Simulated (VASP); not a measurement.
Crystal: CaCl2.

```
CELL_PARAMETERS angstrom
6.40524 0.00000 0.00000
0.00000 6.40524 0.00000
0.00000 0.00000 4.18433
ATOMIC_POSITIONS crystal
Ca 0.00000 0.00000 0.00000
Ca 0.50000 0.50000 0.50000
Cl 0.19680 0.80320 0.50000
Cl 0.30320 0.30320 0.00000
Cl 0.80320 0.19680 0.50000
Cl 0.69680 0.69680 0.00000
```

The cell comes from a database or a generator and needn't be the stable form of this composition.

* Program: VASP 6.6.1
* Task: relaxation of cell and atoms
* Functional: PBE
* Dispersion: TS
* Potentials or basis: VASP PAW PBE potentials, release 64 (Ca_sv, Cl)
* Cutoff: 600 eV
* k mesh: 4 × 4 × 7
* Occupations: fermi-dirac, width 0.05 eV
* Spin: no spin polarisation

At the start: pressure -1.2 GPa; volume 28.61 Å³/atom.

Task: How do energy, volume and symmetry change on relaxing?

Result: Over 10 steps the energy falls by 6.6 meV/atom and the volume is 27.63 Å³/atom (-3.4 %); space group P4_2/mnm (No. 136, to 0.05 Å).

Step by step:
| step | energy change (eV) | largest force (eV/Å) | pressure (GPa) | volume (Å³) |
| --- | --- | --- | --- | --- |
| 1 | 0.0000 | 0.0252 | -1.15 | 171.67 |
| 2 | -0.0295 | 0.0258 | -0.10 | 166.61 |
| 3 | -0.0311 | 0.0244 | 0.12 | 165.63 |
| 4 | -0.0313 | 0.0236 | 0.21 | 165.27 |
| 5 | -0.0360 | 0.0144 | 0.13 | 165.47 |
| 6 | -0.0382 | 0.0684 | 0.04 | 165.72 |
| 7 | -0.0389 | 0.0484 | -0.02 | 165.97 |
| 8 | -0.0393 | 0.0129 | -0.13 | 166.42 |
| 9 | -0.0396 | 0.0087 | 0.08 | 165.58 |
| 10 | -0.0397 | 0.0026 | 0.04 | 165.79 |

Final structure:
```cif
data_structure
_symmetry_space_group_name_H-M 'P 1'
_symmetry_Int_Tables_number 1
_cell_length_a 6.2443
_cell_length_b 6.2443
_cell_length_c 4.2520
_cell_angle_alpha 90.000
_cell_angle_beta 90.000
_cell_angle_gamma 90.000
_cell_volume 165.79
loop_
_atom_site_label
_atom_site_type_symbol
_atom_site_fract_x
_atom_site_fract_y
_atom_site_fract_z
_atom_site_occupancy
Ca1 Ca 0.00000 0.00000 0.00000 1
Ca2 Ca 0.50000 0.50000 0.50000 1
Cl1 Cl 0.19569 0.80431 0.50000 1
Cl2 Cl 0.30431 0.30431 0.00000 1
Cl3 Cl 0.80431 0.19569 0.50000 1
Cl4 Cl 0.69569 0.69569 0.00000 1
```

Time and hardware: the VASP run behind this (6 atoms in its input) needed 16 min of wall time on one MPI rank of Intel Xeon Platinum 8559C (Emerald Rapids). The command was `mpirun -np 1 vasp_std > vasp.out`. The host was shared, so the time is rough.
